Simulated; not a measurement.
Crystal: Nb2CS2.

```
Nb S C
1.0
     3.26900    0.00000    0.00000
    -1.63450    2.83104    0.00000
     0.00000    0.00000    8.54700
Nb S C
2 2 1
Cartesian
  1.6345 0.9437 7.3419
  0.0000 1.8874 1.2051
  1.6345 0.9437 2.8462
  0.0000 1.8874 5.7008
  0.0000 0.0000 0.0000
```

```yaml
Program: an electronic-structure code
Task: single point
Functional: PBE
Potentials_or_basis: built-in PAW
Cutoff: "420 eV (not typed: the program's choice for these potentials)"
k_mesh: 9 × 9 × 3
Occupations: fermi-dirac, width 0.05 eV
Spin: no spin polarisation
```

On this cell: pressure 0.9 GPa; largest force 0.285 eV/Å; band gap on the k mesh none (metal or under the smearing width).

The same run follows on a disturbed copy (atoms moved at random, drawn with an rms of 0.05 Å):

```xyz
5
Lattice="3.2690 0.0000 0.0000 -1.6345 2.8310 0.0000 0.0000 0.0000 8.5470" Properties=species:S:1:pos:R:3 pbc="T T T"
Nb    1.6567    1.0051    7.3437
Nb   -0.0194    1.9142    1.1915
S     1.6254    0.9420    2.8776
S    -0.0005    1.9187    5.7286
C    -0.0249   -0.0183   -0.0200
```

Question: What does the disturbed cell give?

Answer: The energy (extrapolated to zero smearing) moves by +11.4 meV/atom; pressure 1.2 GPa; largest force 0.965 eV/Å; band gap on the k mesh none (metal or under the smearing width).

Forces on the atoms (eV/Å):
```
Nb  -0.383 -0.683  0.286
Nb   0.025 -0.336  0.273
S   -0.038  0.113 -0.682
S    0.067  0.073 -0.237
C    0.328  0.833  0.361
```

Stress tensor (GPa, compression positive):
```
1.20 0.05 0.36
0.05 1.62 0.98
0.36 0.98 0.72
```

Caveats: this functional lacks dispersion, which binds the layers, so the pressure and a relaxed spacing across them are unreliable (some runs).

Timing: of two timed runs behind this (PBE single point; inputs of 5 atoms), the shorter took 1.9 s of wall time and the longer 11 s, on 2 threads of Arm Neoverse V1. Launch command: `dft run input.yaml --threads 2 --pin off --max-ram 5120MiB --backend cpu --events-out ev --progress --plain --runs-dir out`. The hosts were shared, and the program was a development build.
